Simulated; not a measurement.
**Deforming BaAlGeH**

```xyz
4
Lattice="4.3448 0.0000 0.0000 -2.1724 3.7627 0.0000 0.0000 0.0000 5.2161" Properties=species:S:1:pos:R:3 pbc="T T T"
Ba    0.0000    0.0000    0.0000
Al    2.1724    1.2542    2.8141
Ge    0.0000    2.5085    2.3738
H     2.1724    1.2542    4.5395
```

Atoms are numbered in the order listed.

The cell is a measured one (Crystallography Open Database entry 4302558); the temperature and pressure of the measurement aren't taken into account, and nothing was relaxed.

Spin–orbit coupling is left out, though it moves levels of the heavy atoms by tenths of an eV or more.

Level of theory: DFT, PBEsol, all-electron LAPW, scalar-relativistic.

Numerical set-up: a Γ-centred 8×8×6 k mesh, Fermi–Dirac smearing of 0.02 eV, basis error target 1 meV/atom, no spin polarisation.

The unchanged cell is at -1.19 GPa.

x, y and z are the Cartesian axes of the cell as listed; fractional coordinates follow a strain, and an engineering shear is twice the off-diagonal strain component.

With equal xy, yz and zx engineering shear strains of -2 %: energy change +3 meV/atom; stress change (xx, yy, zz, yz, xz, xy) -0.33, 0.40, 0.06, 0.80, 0.43, 0.70 GPa, compression positive; change of the force on Ge3 (0.032, -0.043, -0.001) eV/Å; gap on the k mesh 0.80 → 0.70 eV.

With equal xy, yz and zx engineering shear strains of -1 %: energy change under 1 meV/atom; stress change (xx, yy, zz, yz, xz, xy) -0.17, 0.19, 0.01, 0.40, 0.22, 0.35 GPa, compression positive; change of the force on Ge3 (0.017, -0.022, 0.000) eV/Å; gap on the k mesh 0.80 → 0.76 eV.

Problem. With this change (equal xy, yz and zx engineering shear strains of +1 %), what becomes of the energy and stress and forces and gap?

Solution. Energy change under 1 meV/atom; stress change (xx, yy, zz, yz, xz, xy) 0.18, -0.16, 0.01, -0.39, -0.22, -0.35 GPa, compression positive; change of the force on Ge3 (-0.019, 0.022, 0.000) eV/Å; gap on the k mesh 0.80 → 0.76 eV.

Problem. With this change (equal xy, yz and zx engineering shear strains of +2 %), what becomes of the energy and stress and forces and gap?

Solution. Energy change +2 meV/atom; stress change (xx, yy, zz, yz, xz, xy) 0.37, -0.31, 0.06, -0.78, -0.44, -0.70 GPa, compression positive; change of the force on Ge3 (-0.039, 0.045, -0.001) eV/Å; gap on the k mesh 0.80 → 0.70 eV.

Cost: 5 timed runs behind this (inputs of 4 atoms) took 49 s to 2.2 min of wall time each (median 2.2 min), on one thread of Intel Xeon 6975P-C (Granite Rapids). Launch command: `dft run input.yaml --threads 1 --pin off --max-ram 4096MiB --backend cpu --events-out ev --progress --plain --runs-dir out`. The hosts were shared with other jobs. The program was a development build.
